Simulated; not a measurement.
**HfSiO4: Ge on a Hf site**

Level of theory: PBE, no spin polarisation, scalar-relativistic; plane waves to 420 eV (PAW set soft_2), k-mesh 2×2×2.

The relaxed host crystal (Kohn–Sham gap 5.31 eV):

```yaml
crystal:
  lattice:
    - [-3.32245, 3.32245, 3.00747]
    - [3.32245, -3.32245, 3.00747]
    - [3.32245, 3.32245, -3.00747]
  atoms:
    - { symbol: Hf, position: [0.00000, 0.00000, 0.00000] }
    - { symbol: Hf, position: [0.75000, 0.25000, 0.50000] }
    - { symbol: Si, position: [0.25000, 0.75000, 0.50000] }
    - { symbol: Si, position: [0.50000, 0.50000, 0.00000] }
    - { symbol: O, position: [0.13473, 0.31894, 0.81579] }
    - { symbol: O, position: [0.06894, 0.75315, 0.68421] }
    - { symbol: O, position: [0.06894, 0.38473, 0.31579] }
    - { symbol: O, position: [0.50315, 0.31894, 0.18421] }
    - { symbol: O, position: [0.68106, 0.49685, 0.81579] }
    - { symbol: O, position: [0.61527, 0.93106, 0.68421] }
    - { symbol: O, position: [0.24685, 0.93106, 0.31579] }
    - { symbol: O, position: [0.68106, 0.86527, 0.18421] }
```

Supercell of 36 atoms, rows of the matrix [[0,-1,-1],[1,0,1],[-2,-1,0]] times the cell vectors; Ge on a Hf site at (0.000, 0.000, 0.000) in fractions of the cell above. Atoms are relaxed at the host's cell. The cell loses 1 of its 6 Hf, so this is a heavily doped crystal.

Distances from the Ge atom (Å), by shell of the perfect crystal:

```
shell  perfect crystal  relaxed, charge 0
  4 O             2.14               2.12
  4 O             2.28               2.23
 2 Si             3.01               2.98
```

```tsv
charge	gap of the cell on the mesh (eV)	carriers
0	1.38	none in the bands
```

On this mesh the host's own supercell has a gap of 5.32 eV.

Formation energy of the neutral defect: 8.76 eV, taking atoms from and to the elements' standard states (no corrections for gases), so it belongs to those chemical potentials alone.

Caveats: semilocal functionals make gaps too small, which shifts levels too; small supercell, so energies and levels can be off by tenths of an eV; the atoms kept the symmetry of the start, so a distorted state could lie lower.

Replacing Hf with Ge is formally isovalent, which fits the absence of carriers, yet the gap falls from 5.32 to 1.38 eV. The likely cause is an empty state of Ge 4s character, antibonding with O 2p, that splits off below the Hf 5d conduction band. Ge(IV) holds its 4s shell much lower in energy than Hf(IV) holds its 5d shell, and the long Ge–O contacts push the antibonding combination up only weakly.

Ge(IV) is also much too small for this site. Both oxygen shells move inwards, but only to 2.12 and 2.23 Å, still well beyond normal Ge–O bonds, so the ion remains underbonded. This misfit probably contributes to the formation energy of 8.76 eV, as does the loss of strong Hf–O bonding; with elemental references, the greater oxygen affinity of Hf compared with Ge enters the cost directly. The result doesn't establish a site preference, since the tetrahedral Si site, chemically the more natural host for Ge(IV), is not compared.

Cost: 5 of the runs behind this (inputs of 12 to 36 atoms) took 2.7 to 16 s of wall time each (median 8.1 s), on 8 threads of Arm Neoverse V2. Of these: PBE single point (36 atoms), 2.7 s; PBE cell relaxation (2 runs, 12 atoms), 4.9 to 10 s each; PBE relaxation (36 atoms), 16 s. Launch command: `dft run input.yaml --threads 8 --pin off --max-ram 16384MiB --backend cpu --events-out ev --progress --plain --runs-dir out`. This isn't a like-for-like benchmark. The machines were shared, and the program was a development build.
